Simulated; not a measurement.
Sr: frozen-core PAW against all-electron methods

```
Sr
1.0
     4.30120    0.00000    0.00000
    -2.15060    3.72495    0.00000
     0.00000    0.00000    7.04456
Sr
2
Direct
  0.33333 0.66667 0.25000
  0.66667 0.33333 0.75000
```

Atoms are numbered in the order listed.

Structure from Materials Project entry mp-139 (possibly hypothetical), not relaxed further.

Methods: DFT, r2SCAN, PAW with the program's default frozen-core files, scalar-relativistic; DFT, r2SCAN, all-electron PAW with datasets made for the crystal, scalar-relativistic; DFT, r2SCAN, all-electron LAPW, scalar-relativistic.

For PAW: a Γ-centred 11×11×6 k mesh, Fermi–Dirac smearing of 0.05 eV, cutoff 500 eV, no spin polarisation; the PAW files were made with PBE, and the program remakes their frozen cores for this functional. The crystal-made all-electron datasets (AE datasets) take a cutoff of 200 eV at this cell. LAPW targets a basis error of 0.25 meV/atom. The runs share mesh, smearing and spin set-up. Plane-wave (PAW) pressures include the program's estimate of the Pulay term.

Stress and pressure are positive in compression.

No spin–orbit coupling: at heavy atoms the gradients can be off by tens of per cent for that reason.

In a metal, gradients converge slowly with the k mesh: the values move by tens of per cent from one mesh to another, at times in sign, so only the comparison on one mesh counts.

Levels count from the Fermi level.

| quantity | PAW | AE datasets | LAPW |
| --- | --- | --- | --- |
| pressure (GPa) | 0.17 | 0.16 | 0.16 |
| stress xx (GPa) | 0.07 | 0.06 | 0.07 |
| stress zz (GPa) | 0.37 | 0.36 | 0.36 |
| highest filled level at H (eV) | -19.313 | -19.316 | -19.316 |
| lowest empty level at H (eV) | 0.099 | 0.099 | 0.099 |
| highest filled level at L (eV) | -0.776 | -0.776 | -0.776 |
| lowest empty level at L (eV) | 0.142 | 0.143 | 0.142 |
| highest filled level at Γ (eV) | -0.126 | -0.126 | -0.126 |
| lowest empty level at Γ (eV) | 2.591 | 2.590 | 2.591 |
| field gradient Vzz at Sr1 (10²¹ V/m²) | -1.03 | -1.03 | – |

Time and hardware: 3 timed runs behind this (inputs of 2 atoms) took 15 to 31 s of wall time each, on one thread of Arm Neoverse V2. Launch command: `dft run input.yaml --threads 1 --pin off --max-ram 2048MiB --backend cpu --events-out ev --progress --plain --runs-dir out`. The hosts were shared, so the times are rough. The program was a development build.
